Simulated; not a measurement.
BeSe:

```
Se Be
1.0
     0.00000    2.53500    2.53500
     2.53500    0.00000    2.53500
     2.53500    2.53500    0.00000
Se Be
1 1
Cartesian
  3.8025 3.8025 3.8025
  0.0000 0.0000 0.0000
```

* Program: an electronic-structure code
* Task: relaxation of cell and atoms
* Functional: HSE03
* Potentials or basis: built-in PAW
* Cutoff: 420 eV (not typed: the program's choice for these potentials)
* k mesh: 5 × 5 × 5
* Occupations: fermi-dirac, width 0.05 eV
* Spin: no spin polarisation

At the start: volume 16.29 Å³/atom.

How do energy, volume and symmetry change on relaxing?

It ends after 5 steps and the volume is 17.10 Å³/atom (+5.0 %); space group F-43m (No. 216, to 0.05 Å).

The path:
```
step  energy change (eV)  largest force (eV/Å)  volume (Å³)
   1              0.0000                0.0000        32.58
   2             -0.0197                0.0000        33.85
   3             -0.0206                0.0000        34.18
   4             -0.0206                0.0000        34.20
   5             -0.0208                0.0000        34.20
```

Final structure:
```cif
data_structure
_symmetry_space_group_name_H-M 'P 1'
_symmetry_Int_Tables_number 1
_cell_length_a 3.6434
_cell_length_b 3.6434
_cell_length_c 3.6434
_cell_angle_alpha 60.000
_cell_angle_beta 60.000
_cell_angle_gamma 60.000
_cell_volume 34.20
loop_
_atom_site_label
_atom_site_type_symbol
_atom_site_fract_x
_atom_site_fract_y
_atom_site_fract_z
_atom_site_occupancy
Se1 Se 0.75000 0.75000 0.75000 1
Be1 Be 0.00000 0.00000 0.00000 1
```

Caveat: the k mesh is coarse (spacing up to 0.43 Å⁻¹), so the values aren't converged, least of all with exact exchange; the plane-wave basis is chosen anew once the cell has moved, so the energies of steps on either side of that aren't comparable; the PAW data sets come from PBE, with cores solved anew for the run's functional, which leaves a small shift of forces and pressure.

A run of the HSE03 cell relaxation behind this (2 atoms in its input) took 40 s on 2 threads of Arm Neoverse V1, with a peak memory of 0.73 GiB. Command: `dft run input.yaml --threads 2 --pin off --max-ram 5632MiB --backend cpu --events-out ev --progress --plain --runs-dir out`. The host was shared with other jobs. The program was a development build.
